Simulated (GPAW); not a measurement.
# SnSb (Stistaite) (R-3m) in GPAW: further runs

The runs below take SnSb (Stistaite) through single point, relaxation of cell and atoms, with PBE, PBEint.

Program: GPAW 26.7.0. These are calculated values, not measurements. Logs are shortened: lines on timing, memory, paths and dates and some standing lists are left out, and cuts for length are marked. The log counts tension as positive stress, the text compression.

## Step 1: The crystal as given

The structure is trigonal, space group R-3m (No. 166). The conventional cell has a = 4.307 Å, b = 4.307 Å, c = 10.721 Å, α = 90.00°, β = 90.00°, γ = 120.00°. Sb (site symmetry -3m) is surrounded by 6 Sn at 3.06 Å. Sn (site symmetry -3m) has 6 Sb at 3.06 Å as nearest neighbours.

## Step 2: Single point, PBE

Input file run.py:

```python
from ase.dft.bandgap import bandgap
from ase.io import read, write
from ase.units import GPa
from gpaw import GPAW, PW

atoms = read('SnSb.xyz')

calc = GPAW(mode=PW(600),
            xc='PBE',
            kpts={'size': (3, 3, 3), 'gamma': True},
            occupations={'name': 'fermi-dirac', 'width': 0.05},
            nbands=25,
            convergence={'density': 1e-05, 'energy': 1e-05},
            maxiter=75,
            txt='gpaw.txt')
atoms.calc = calc
energy = atoms.get_potential_energy()
forces = atoms.get_forces()
stress = atoms.get_stress()
calc.write('gs.gpw')
write('result.traj', atoms)
print(f'Energy: {energy:.6f} eV')
print('Forces (eV/A):')
print(forces.round(4))
print('Stress (GPa):', (stress / GPa).round(3))
print('Fermi level:', round(calc.get_fermi_level(), 4), 'eV')
print(f'Gap: {bandgap(calc)[0]:.4f} eV, direct: {bandgap(calc, direct=True)[0]:.4f} eV')
```

Input file SnSb.xyz:

```xyz
2
Lattice="2.1534146819 1.2432745463 3.5737473948 -2.1534146819 1.2432745463 3.5737473948 0.0000000000 -2.4865490925 3.5737473948" Properties=species:S:1:pos:R:3 pbc="T T T"
Sb     0.0000000000      0.0000000001      5.3606210922
Sn     0.0000000000      0.0000000000      0.0000000000
```

Potentials or basis: GPAW PAW data sets (gpaw-data 1.2.1), pw.

On the command line:

```sh
$ OMP_NUM_THREADS=1 python run.py
```

gpaw.txt:

```text
__  _  _
 | _ |_)|_||  |
 |__||  | ||/\| - 26.7.0

Input parameters:
  mode=PW(ecut=600.0),
  convergence={'density': 1e-05, 'energy': 1e-05},
  kpts=MonkhorstPack(size=(3, 3, 3), gamma=True),
  maxiter=75,
  nbands=25,
  occupations=Occupations(name='fermi-dirac', width=0.05),
  xc=XC(name='PBE')

Diagonalizing LCAO Hamiltonian
Converting LCAO to pw mode

       Sb

       Sn

Atoms  # Å, Bohr magnetons
|   | symbol |        x |        y |        z |    initial magnetic moments |
|---|--------|----------|----------|----------|-----------------------------|
| 0 |     Sb | 0.000000 | 0.000000 | 5.360621 | ( 0.0000,  0.0000,  0.0000) |
| 1 |     Sn | 0.000000 | 0.000000 | 0.000000 | ( 0.0000,  0.0000,  0.0000) |

Unit cell  # Å
| periodic |         x |         y |        z |  lengths |    angles |
|----------|-----------|-----------|----------|----------|-----------|
|      yes |  2.153415 |  1.243275 | 3.573747 | 4.353688 | 59.289200 |
|      yes | -2.153415 |  1.243275 | 3.573747 | 4.353688 | 59.289200 |
|      yes |  0.000000 | -2.486549 | 3.573747 | 4.353688 | 59.289200 |

Number of symmetries: 12
Symmetry operations  # r_c * U_cc + t_c -> r_c
|    | kind |            matrix            |
|----|------|------------------------------|
|  0 |  E   |  1, 0, 0,  0, 1, 0,  0, 0, 1 |
|  1 |  σ   |  1, 0, 0,  0, 0, 1,  0, 1, 0 |
|  2 |  σ   |  0, 1, 0,  1, 0, 0,  0, 0, 1 |
|  3 |  C3  |  0, 1, 0,  0, 0, 1,  1, 0, 0 |
|  4 |  C3  |  0, 0, 1,  1, 0, 0,  0, 1, 0 |
|  5 |  σ   |  0, 0, 1,  0, 1, 0,  1, 0, 0 |
|  6 |  C2  |  0, 0,-1,  0,-1, 0, -1, 0, 0 |
|  7 |  S6  |  0, 0,-1, -1, 0, 0,  0,-1, 0 |
|  8 |  S6  |  0,-1, 0,  0, 0,-1, -1, 0, 0 |
|  9 |  C2  |  0,-1, 0, -1, 0, 0,  0, 0,-1 |
| 10 |  C2  | -1, 0, 0,  0, 0,-1,  0,-1, 0 |
| 11 |  i   | -1, 0, 0,  0,-1, 0,  0, 0,-1 |

BZ-sampling:
  Number of BZ points: 27
  Number of IBZ points: 6

  Monkhorst-Pack size: [3, 3, 3]
  Monkhorst-Pack shift: [0, 0, 0]

K-points  # in reciprocal-cell coordinates
|   |                                coordinates |     weight |
|---|--------------------------------------------|------------|
| 0 | (  0.00000000,   0.00000000,   0.00000000) | 0.03703704 |
| 1 | (  0.33333333,   0.00000000,  -0.33333333) | 0.22222222 |
| 2 | (  0.33333333,   0.00000000,   0.00000000) | 0.22222222 |
| 3 | (  0.33333333,   0.33333333,  -0.33333333) | 0.22222222 |
| 4 | (  0.33333333,   0.33333333,   0.00000000) | 0.22222222 |
| 5 | (  0.33333333,   0.33333333,   0.33333333) | 0.07407407 |

Plane wave coefficients: 1929
Cutoff: 600.0 eV

Spin-components: 1 (collinear spins)
Bands:           25
Projectors:      12
Spin-degeneracy: 2
Datatype:        complex128

Parallelization:
  kpt:    1
  domain: 1
  band:   1

Density:
  Valence electrons: 29.0
  Components: 1
  Grid points: [25 25 25]
  Charge: 0.0  # |e|

Potential:
  Grid points: [25 25 25]

species:
  Sb:
    name:    Antimony
    Z:       51.0
    valence: 15
    core:    36
    charge:  0.0  # [|e|]
    compensation charges:
      type: gauss
      rc: 0.36  # [Å]
      lmax: 2
    cutoffs:
      filter: 2.23  # [Å]
      core: 2.23  # [Å]
    projectors
    | kind |    occ | energy [eV] | rcut [Å] |
    |------|--------|-------------|----------|
    |   5s |  2.000 |     -12.815 |    1.154 |
    |   5p |  3.000 |      -4.830 |    1.233 |
    |   4d | 10.000 |     -33.514 |    1.196 |
    |    s |        |      14.396 |    1.154 |
    |    p |        |      22.381 |    1.233 |
    |    d |        |      -6.303 |    1.196 |

    Using partial waves for Sb as LCAO basis

  Sn:
    name:    Tin
    Z:       50.0
    valence: 14
    core:    36
    charge:  0.0  # [|e|]
    compensation charges:
      type: gauss
      rc: 0.38  # [Å]
      lmax: 2
    cutoffs:
      filter: 2.23  # [Å]
      core: 2.35  # [Å]
    projectors
    | kind |    occ | energy [eV] | rcut [Å] |
    |------|--------|-------------|----------|
    |   5s |  2.000 |     -10.538 |    1.201 |
    |   5p |  2.000 |      -3.696 |    1.270 |
    |   4d | 10.000 |     -25.845 |    1.185 |
    |    s |        |      16.674 |    1.201 |
    |    p |        |      23.515 |    1.270 |
    |    d |        |       1.367 |    1.185 |

    Using partial waves for Sn as LCAO basis

Reference energy: -344292.251555  # eV

eigensolver:
  PPCG
  Converge bands: occupied
  niter=2

density mixing:
  MSR1-Mixer
  Pratt-step length: 0.05
  Maximum mixing coefficient: 0.75
  Old densities: 10
  SVD Regularization: 0.005
  Good broyden scale: 1.0
  Trust region scale: 1.0
  Backstep threshold: 4.0
  History deletion threshold: 6.0
  Fourier metric: weight=20.0, sigma=0.015

occupation numbers:
  Fermi-Dirac:
    width: 0.0500  # eV

poisson solver:
  ecut: 4800.0  # eV

xc functional:
  name: PBE with 2 nearest neighbor stencil

convergence criteria:
- Maximum integral of absolute [dens]ity change: 1e-05 electrons / valence electron
- Maximum [total energy] change in last 3 cyles: 1e-05 eV / valence electron
- Maximum integral of absolute [eigenst]ate change: 4e-08 eV^2 / valence electron
maximum number of iterations: 75

SCF iterations
|iter     | |      energy | eigst |  dens |
|---------|-|-------------|-------|-------|
|iter:   1| |   -8.308327 | +0.17 |       |
|iter:   2| |   -8.311114 | -2.20 | -1.67 |
|iter:   3| |   -8.308652 | -2.76 | -1.70 |
|iter:   4| |   -8.311391 | -3.66 | -2.20 |
|iter:   5| |   -8.311601 | -4.61 | -2.79 |
|iter:   6| |   -8.311638c| -5.64 | -3.35 |
|iter:   7| |   -8.311643c| -6.74 | -3.97 |
|iter:   8| |   -8.311643c| -7.87c| -4.71 |
|iter:   9| |   -8.311643c| -8.59c| -5.39c|

Converged in 9 steps
Energy contributions relative to reference atoms: (reference = -344292.251555)

Energy contributions:
  Kinetic:           6.432440
  Coulomb:          -6.359143
  Zero:              0.182279
  External:          0.000000
  Xc:               -8.551436
  Entropy:          -0.031566
  Spinorbit:         0.000000
  ----------------------------
  Free energy:      -8.327426
  Extrapolated:     -8.311643

dipole moment: (0.000000, 0.000000, -36.240477)  # |e|*Ang

Fermi level: 6.296
Eigenvalues  # (at kpt = [0.000, 0.000, 0.000])
| band index |      eig [eV] | occ [0-2] |
|------------|---------------|-----------|
|          0 |       -22.052 |     2.000 |
|        ... |               |           |
|          7 |       -14.631 |     2.000 |
|          8 |       -14.631 |     2.000 |
|          9 |       -14.624 |     2.000 |
|         10 |        -4.965 |     2.000 |
|         11 |         4.407 |     2.000 |
|         12 |         5.841 |     2.000 |
[... 8 lines left out ...]
|         21 |        13.860 |     0.000 |
|         22 |        14.754 |     0.000 |
|        ... |               |           |
|         24 |        16.213 |     0.000 |

No gap
No difference between direct/indirect transitions

Forces  # eV/Ang
|        x |       y |       z |
|----------|---------|---------|
| -0.00000 | 0.00000 | 0.00000 |  # Sb   0
|  0.00000 | 0.00000 | 0.00000 |  # Sn   1

Stress tensor  # eV/Ang^3
|         x |         y |         z |
|-----------|-----------|-----------|
| -0.008168 |  0.000000 |  0.000000 |
|  0.000000 | -0.008168 |  0.000000 |
|  0.000000 |  0.000000 | -0.029912 |

# Writing to gs.gpw (mode='')
```

Wall time 5.9 s (1 thread of AMD EPYC 7B13 (Zen 3), shared host); peak memory 0.15 GiB.

The run converged, but some of its settings lie outside the range that counts as converged, so its numbers aren't taken as properties of the crystal.

Results:

* Free energy: -8.3274 eV
* Pressure: 2.5 GPa
* Band gap on the k mesh: none (metal or under the smearing width)

Caveat: the k mesh is coarse (spacing up to 0.59 Å⁻¹), so the values aren't converged.

## Step 3: Relaxation of cell and atoms, PBEint

Input file run.py:

```python
from ase import Atoms
from ase.filters import FrechetCellFilter
from ase.io import write
from ase.optimize import BFGS
from gpaw import GPAW, PW, setup_paths

setup_paths.insert(0, '.')

atoms = Atoms(['Sb', 'Sn'],
              cell=[[2.1534146819, 1.2432745463, 3.5737473948],
                    [-2.1534146819, 1.2432745463, 3.5737473948],
                    [0.0, -2.4865490925, 3.5737473948]],
              scaled_positions=[[0.5, 0.5, 0.5],
                                [0.0, 0.0, 0.0]],
              pbc=True)

calc = GPAW(mode=PW(600),
            xc='GGA_X_PBEINT+GGA_C_PBEINT',
            kpts={'size': (5, 5, 5), 'gamma': True},
            occupations={'name': 'fermi-dirac', 'width': 0.05},
            nbands=25,
            convergence={'density': 1e-06, 'energy': 1e-06, 'eigenstates': 1e-10},
            maxiter=150,
            txt='gpaw.txt')
atoms.calc = calc
opt = BFGS(FrechetCellFilter(atoms), trajectory='relax.traj', logfile='-')
done = opt.run(fmax=0.01, steps=40)
calc.write('gs.gpw')
write('result.traj', atoms)
print('Converged:', done)
print('Cell:', atoms.cell.cellpar().round(4))
print('Volume:', round(atoms.get_volume(), 4))
print(atoms.get_scaled_positions().round(5))
```

Potentials or basis: PAW data sets generated in the run's folder for this functional, pw.

On the command line:

```sh
$ gpaw-setup -f GGA_X_PBEINT+GGA_C_PBEINT Sb Sn
$ OMP_NUM_THREADS=1 python run.py
```

Run time: 56 s. Hardware: 1 thread of AMD EPYC 7B13 (Zen 3), shared host; peak memory 0.24 GiB.

The run converged. Its results:

```yaml
Free_energy: -8.9934 eV
Relaxed_volume: 28.20 Å³/atom
Relaxed_cell: a = 4.305 Å, b = 4.305 Å, c = 4.305 Å, α = 59.99°, β = 59.99°, γ = 59.99°
Space_group_after_relaxing_to_0.05_Å: Fm-3m (No. 225)
Energy_gained_by_relaxing: 2.3 meV/atom
Ionic_steps: 5
Pressure_after_relaxing: 0.0 GPa
Band_gap_on_the_k_mesh: none (metal or under the smearing width)
```

Step by step:
| step | energy change (eV) | largest force (eV/Å) | pressure (GPa) | volume (Å³) |
| --- | --- | --- | --- | --- |
| 1 | 0.0000 | 0.0000 | -0.99 | 57.41 |
| 2 | -0.0014 | 0.0000 | -0.79 | 57.19 |
| 3 | -0.0041 | 0.0000 | 0.13 | 56.28 |
| 4 | -0.0041 | 0.0000 | 0.11 | 56.30 |
| 5 | -0.0046 | 0.0000 | -0.01 | 56.41 |

Final structure:
```cif
data_structure
_symmetry_space_group_name_H-M 'P 1'
_symmetry_Int_Tables_number 1
_cell_length_a 4.3053
_cell_length_b 4.3053
_cell_length_c 4.3053
_cell_angle_alpha 59.986
_cell_angle_beta 59.986
_cell_angle_gamma 59.986
_cell_volume 56.41
loop_
_atom_site_label
_atom_site_type_symbol
_atom_site_fract_x
_atom_site_fract_y
_atom_site_fract_z
_atom_site_occupancy
Sb1 Sb 0.50000 0.50000 0.50000 1
Sn1 Sn 0.00000 0.00000 0.00000 1
```

Levels at points of the mesh, in eV from the Fermi level:
| k point | band 13 | band 14 | band 15 | band 16 | band 17 | band 18 |
| --- | --- | --- | --- | --- | --- | --- |
| (0.00, 0.00, 0.00) | -0.84 | -0.84 | -0.84 | 4.60 | 4.60 | 4.60 |

Caveat: the real-space grid changes only in steps as the cell moves. Spin-orbit coupling is left out, which matters for the levels of Sb.
